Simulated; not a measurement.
# Where the states of HgF lie

```cif
data_structure
_symmetry_space_group_name_H-M 'P 1'
_symmetry_Int_Tables_number 1
_cell_length_a 6.0987
_cell_length_b 6.0987
_cell_length_c 6.0987
_cell_angle_alpha 145.088
_cell_angle_beta 145.088
_cell_angle_gamma 50.204
_cell_volume 73.94
loop_
_atom_site_label
_atom_site_type_symbol
_atom_site_fract_x
_atom_site_fract_y
_atom_site_fract_z
_atom_site_occupancy
Hg1 Hg 0.88452 0.88452 0.00000 1
Hg2 Hg 0.11548 0.11548 0.00000 1
F1 F 0.68815 0.68815 0.00000 1
F2 F 0.31185 0.31185 0.00000 1
```

The runs use the primitive cell with vectors (-1.829, 1.829, 5.523), (1.829, -1.829, 5.523), (1.829, 1.829, -5.523) Å, to which the k mesh refers.

The cell is the one relaxed in the Materials Project (mp-706), not relaxed further here; entries there can be hypothetical.

Spin–orbit coupling is left out, though it moves levels of the heavy atoms by tenths of an eV or more.

The calculation used DFT, PBE, all-electron LAPW, scalar-relativistic.

Settings: a Γ-centred 12×12×12 k mesh, Fermi–Dirac smearing of 0.02 eV, basis error target 1 meV/atom, no spin polarisation.

**Question.** Which of the resolved shells contributes most in the top eV of the valence band?

**Answer.** Hg 6s, with 53 % of all states there; F 2p follows with 37 %.

**Question.** Where is the centre of the filled Hg 5d states between -13 eV and the top of the filled states?

**Answer.** -4.46 eV from the valence-band top.

**Question.** Tabulate the density of states.

**Answer.** States per eV and cell, averaged over 0.6 eV, from -7.0 to 6.6 eV, with energies (bin centres) from the valence-band top; empty bins are left out. The partial columns, the largest 4 alone, are projections on Löwdin-orthogonalised atomic shells (those that the program's projection atoms carry: the occupied ones and, for some elements, an empty d or f shell; other empty shells have no column), summed over atoms of an element. Weights on diffuse s and p shells depend on that basis and aren't pure angular character.
```tsv
E (eV)	total	Hg 5d	F 2p	Hg 6s	F 2s
-6.8	0.10	0.07	0.02	0.00	0.00
-6.2	3.24	2.36	0.54	0.29	0.04
-5.6	3.83	3.11	0.65	0.06	0.00
-5.0	9.62	7.51	1.85	0.23	0.01
-4.4	10.99	9.36	1.40	0.18	0.03
-3.8	6.88	6.00	0.54	0.30	0.02
-3.2	4.48	1.67	1.90	0.85	0.03
-2.6	3.53	0.73	2.51	0.19	0.01
-2.0	7.51	1.24	6.01	0.13	0.00
-1.4	3.47	0.81	2.44	0.17	0.01
-0.8	1.06	0.07	0.56	0.38	0.01
-0.2	1.97	0.10	0.62	1.14	0.01
1.6	0.06	0.01	0.01	0.04	0.00
2.2	0.22	0.02	0.04	0.14	0.01
2.8	0.39	0.03	0.07	0.27	0.01
3.4	0.95	0.04	0.16	0.60	0.01
4.0	1.47	0.05	0.22	0.91	0.01
4.6	1.08	0.02	0.10	0.43	0.00
5.2	1.04	0.01	0.04	0.05	0.00
5.8	0.76	0.00	0.02	0.01	0.00
6.4	0.78	0.00	0.01	0.01	0.00
```

The run behind this (4 atoms in its input) took 5.9 min on one thread (processor not recorded). The command was `dft run input.yaml --threads 1 --pin off --max-ram 4096MiB --backend cpu --events-out ev --progress --plain --runs-dir out`. The program was a development build.
